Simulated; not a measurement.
ScF3:

```
Sc F
1.0
     4.01245    0.00000    0.00000
     0.00000    4.01245    0.00000
     0.00000    0.00000    4.01245
Sc F
1 3
Direct
  0.00000 0.00000 0.00000
  0.00000 0.00000 0.50000
  0.00000 0.50000 0.00000
  0.50000 0.00000 0.00000
```

```yaml
Program: an electronic-structure code
Task: relaxation of cell and atoms
Functional: rPW86-PBE
Potentials_or_basis: built-in PAW
Cutoff: "420 eV (not typed: the program's choice for these potentials)"
k_mesh: 7 × 7 × 7
Occupations: fermi-dirac, width 0.05 eV
Spin: no spin polarisation
```

At the start: volume 16.15 Å³/atom.

**Question.** Where does the relaxation end?

**Answer.** It ends after 9 steps and the volume is 17.00 Å³/atom (+5.3 %); space group Pm-3m (No. 221, to 0.05 Å).

Step by step:
```csv
step,energy change (eV),largest force (eV/Å),volume (Å³)
1,0.0000,0.0000,64.60
2,-0.0357,0.0000,66.83
3,-0.0361,0.0000,67.62
4,-0.0360,0.0000,67.66
5,-0.0514,0.0000,67.66
6,-0.0508,0.0000,67.97
7,-0.0521,0.0000,67.97
8,-0.0520,0.0000,68.00
9,-0.0520,0.0000,68.00
```

Final structure:
```cif
data_structure
_symmetry_space_group_name_H-M 'P 1'
_symmetry_Int_Tables_number 1
_cell_length_a 4.0817
_cell_length_b 4.0817
_cell_length_c 4.0817
_cell_angle_alpha 90.000
_cell_angle_beta 90.000
_cell_angle_gamma 90.000
_cell_volume 68.00
loop_
_atom_site_label
_atom_site_type_symbol
_atom_site_fract_x
_atom_site_fract_y
_atom_site_fract_z
_atom_site_occupancy
Sc1 Sc 0.00000 0.00000 0.00000 1
F1 F 0.00000 0.00000 0.50000 1
F2 F 0.00000 0.50000 0.00000 1
F3 F 0.50000 0.00000 0.00000 1
```

Caveat: the plane-wave basis is chosen anew once the cell has moved, so the energies of steps on either side of that aren't comparable; the pressure holds a Pulay correction of +0.6 GPa for the finite cutoff; the PAW data sets come from PBE, with cores solved anew for the run's functional, which leaves a small shift of forces and pressure.

The rPW86-PBE cell relaxation behind this (4 atoms in its input) took 6 s of wall time on 2 threads of Intel Xeon at 2.6 GHz (Ice Lake), with a peak memory of 0.41 GiB. The command was `dft run input.yaml --threads 2 --pin off --max-ram 5120MiB --backend cpu --events-out ev --progress --plain --runs-dir out`. The host was shared, so the time is rough. The program was a development build.
